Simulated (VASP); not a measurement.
Crystal: LaSb2Au.

```
CELL_PARAMETERS angstrom
4.43600 0.00000 0.00000
0.00000 4.43600 0.00000
0.00000 0.00000 10.43200
ATOMIC_POSITIONS crystal
La 0.50000 0.00000 0.75315
La 0.00000 0.50000 0.24685
Sb 0.50000 0.00000 0.16940
Sb 0.00000 0.50000 0.83060
Sb 0.00000 0.00000 0.50000
Sb 0.50000 0.50000 0.50000
Au 0.00000 0.00000 0.00000
Au 0.50000 0.50000 0.00000
```

* Program: VASP 6.6.1
* Task: relaxation of cell and atoms
* Functional: LDA
* Potentials or basis: VASP PAW LDA potentials, release 64 (La, Sb, Au)
* Cutoff: 600 eV
* k mesh: 8 × 8 × 4
* Occupations: methfessel-paxton, width 0.1 eV
* Spin: no spin polarisation

At the start: pressure -2.5 GPa; volume 25.66 Å³/atom.

Question: How do energy, volume and symmetry change on relaxing?

Answer: Over 10 steps the energy falls by 8.9 meV/atom and the volume is 24.77 Å³/atom (-3.5 %); space group P4/nmm (No. 129, to 0.05 Å).

Step by step:
```csv
step,energy change (eV),largest force (eV/Å),pressure (GPa),volume (Å³)
1,0.0000,0.2536,-2.52,205.28
2,-0.0086,0.3736,2.79,193.52
3,-0.0529,0.3155,0.09,199.00
4,-0.0627,0.2103,0.06,198.72
5,-0.0700,0.0697,0.04,198.26
6,-0.0702,0.0604,0.04,198.17
7,-0.0713,0.0173,-0.07,198.36
8,-0.0714,0.0072,-0.15,198.46
9,-0.0712,0.0144,0.21,197.67
10,-0.0716,0.0078,0.00,198.15
```

Final structure:
```
La Sb Au
1.0
     4.38685    0.00000    0.00000
     0.00000    4.38685    0.00000
     0.00000    0.00000   10.29669
La Sb Au
2 4 2
Direct
  0.50000 0.00000 0.74814
  0.00000 0.50000 0.25186
  0.50000 0.00000 0.17194
  0.00000 0.50000 0.82806
  0.00000 0.00000 0.50000
  0.50000 0.50000 0.50000
  0.00000 0.00000 0.00000
  0.50000 0.50000 0.00000
```

The LDA cell relaxation behind this (8 atoms in its input) took 17 min on 2 MPI ranks of Intel Xeon 6975P-C (Granite Rapids). The command was `mpirun -np 2 vasp_std > vasp.out`. The host was shared with other jobs.
